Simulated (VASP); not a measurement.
Input of a VASP 6.6.1 run:

POSCAR

```
MgPd
1.0
    3.0020000000      0.0000000000      0.0000000000
    0.0000000000      3.0020000000      0.0000000000
    0.0000000000      0.0000000000      3.0020000000
Mg Pd
1 1
Direct
    0.0000000000      0.0000000000      0.0000000000
    0.5000000000      0.5000000000      0.5000000000
```

INCAR.step1

```
PREC = Accurate
ENCUT = 520
ISMEAR = 0
SIGMA = 0.15
LREAL = False
LASPH = True
NELM = 100
NBANDS = 13
GGA = PE
ALGO = Normal
EDIFF = 1E-4
LWAVE = True
LCHARG = False
```

The input INCAR.step2:

```
PREC = Accurate
ENCUT = 520
EDIFF = 1E-7
ISMEAR = 0
SIGMA = 0.15
LREAL = False
LASPH = True
NELM = 100
ALGO = Normal
ISIF = 2
LWAVE = False
LCHARG = True
METAGGA = R2SCAN
LMIXTAU = True
LELF = True
LVHAR = True
NBANDS = 13
ISTART = 1
```

KPOINTS

```
Automatic mesh
0
Gamma
  16 16 16
```

Potentials or basis: VASP PAW PBE potentials, release 64 (Mg, Pd).

The run is started by

```bash
$ cat potpaw_PBE.64/Mg/POTCAR potpaw_PBE.64/Pd/POTCAR > POTCAR
$ cp INCAR.step1 INCAR
$ mpirun -np 1 vasp_std > vasp.out
$ cp INCAR.step2 INCAR
$ mpirun -np 1 vasp_std > vasp.out
```

Problem. What does it give for the band gap on the k mesh?

Solution. None (metal or under the smearing width).

Problem. Estimate the pressure.

Solution. 21.5 GPa.

Caveat: so large a pressure means that the cell lies far from this level's equilibrium, or that cutoff or potentials fall short; the potentials were made for another functional, which shifts forces and pressure.

Time and hardware: the r2SCAN single point behind this (2 atoms in its input) took 2.9 min of wall time on one MPI rank of Intel Xeon Platinum 8375C (Ice Lake). The host was shared, so the time is rough.
